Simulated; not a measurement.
Runs of the program on CuPt. It takes space group R-3m (No. 166, trigonal). Conventional cell: a = 2.725 Å, b = 2.725 Å, c = 12.733 Å, α = 90.00°, β = 90.00°, γ = 120.00°. Around Pt (site symmetry -3m) lie 6 Cu at 2.64 Å and 6 Pt at 2.72 Å. Cu (site symmetry -3m) has 6 Pt at 2.64 Å and 6 Cu at 2.72 Å as nearest neighbours. The cell comes from a database or a generator and needn't be the stable form of this composition.

```csv
task,level,cell,smearing,gap on the mesh (eV),pressure (GPa),relaxed volume (Å³/atom)
relaxation of cell and atoms,PBE+D3(BJ),relaxed,fermi-dirac 0.05 eV,none,0.0,13.48
relaxation of cell and atoms,PBE+D4,relaxed,fermi-dirac 0.05 eV,none,0.0,(a)
single point,PBE,as given,gaussian 0.026 eV,none,5.6,-
single point,PBE,as given,gaussian 0.025 eV,none,5.6,-
relaxation of cell and atoms,PBEsol+D3(BJ),relaxed,fermi-dirac 0.05 eV,none,0.0,12.97
```

Alike in all rows: potentials or basis built-in PAW; no spin polarisation; k mesh 11 × 11 × 11; cutoff (eV) 420.

Estimate the missing entries.

(a) 13.57.

Caveats: the plane-wave basis is chosen anew once the cell has moved, so the energies of steps on either side of that aren't comparable (some runs); pairwise dispersion overbinds metals, which lowers pressure and volume (some runs); the PAW data sets come from PBE, with cores solved anew for the run's functional, which leaves a small shift of forces and pressure (some runs).

A k mesh can miss the band edges, and the runs leave out spin-orbit coupling on Pt.

A gap of «none» marks a metal or a gap under the smearing width.

Wall time of the runs with 2 atoms in the input: PBE single point (2 runs), 8.6 to 9.5 s each; PBE+D3(BJ) cell relaxation, 44 s; PBE+D4 cell relaxation, 48 s; PBEsol+D3(BJ) cell relaxation, 77 s. They ran on 2 threads of Intel Xeon at 2.5 GHz (Skylake/Cascade Lake). The times give a sense of scale, and aren't a controlled comparison. The hosts were shared, so the times are rough. The program was a development build.
